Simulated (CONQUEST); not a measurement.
Crystal: C.

```xyz
4
Lattice="2.5221 0.0000 0.0000 0.0000 2.5221 0.0000 0.0000 0.0000 3.5667" Properties=species:S:1:pos:R:3 pbc="T T T"
C     0.0000    1.2610    0.8917
C     1.2610    0.0000    2.6751
C     0.0000    0.0000    1.7834
C     1.2610    1.2610    0.0000
```

This isn't the form of C at room conditions, which is graphite.

```yaml
Program: CONQUEST 1.3
Task: single point
Functional: PBE
Potentials_or_basis: PseudoDojo NC PBE, SZP, grid cutoff 120 Ha
k_mesh: 8 × 8 × 6
Occupations: fermi-dirac, width 0.05 eV
Spin: no spin polarisation
```

On this cell: pressure 18.5 GPa; largest force zero by symmetry; band gap on the k mesh 4.54 eV.

The same run follows on a disturbed copy (atoms moved at random, drawn with an rms of 0.05 Å):

```
CELL_PARAMETERS angstrom
2.52207 0.00000 0.00000
0.00000 2.52207 0.00000
0.00000 0.00000 3.56674
ATOMIC_POSITIONS crystal
C 0.00458 0.49736 0.25042
C 0.50458 0.99736 0.75042
C 0.48754 0.49534 0.99394
C 0.98754 0.99534 0.49394
```

Problem. What does the disturbed cell give?

Solution. The energy moves by +24.4 meV/atom; pressure 19.1 GPa; largest force 1.927 eV/Å; band gap on the k mesh 3.61 eV.

Forces in eV/Å, atoms in the order of the input:
```
C   -1.706 -0.237 -0.863
C   -1.706 -0.237 -0.863
C    1.705  0.234  0.863
C    1.705  0.234  0.863
```

Caveats: the atomic basis is small; the basis of atomic orbitals isn't converged, which shifts pressures, moduli and gaps; so large a pressure means that the cell lies far from this level's equilibrium, or that cutoff or potentials fall short (some runs); the run breaks the cell's symmetry a little (some runs).

A k mesh can miss the band edges.

Time and hardware: of two timed runs behind this (PBE single point), the shorter took 27 s of wall time and the longer 55 s, on one thread of AMD EPYC 9R45 (Zen 5) or Intel Xeon Platinum 8259CL (Skylake/Cascade Lake). Launch command: `Conquest`. The hosts were shared with other jobs, which can slow a run.
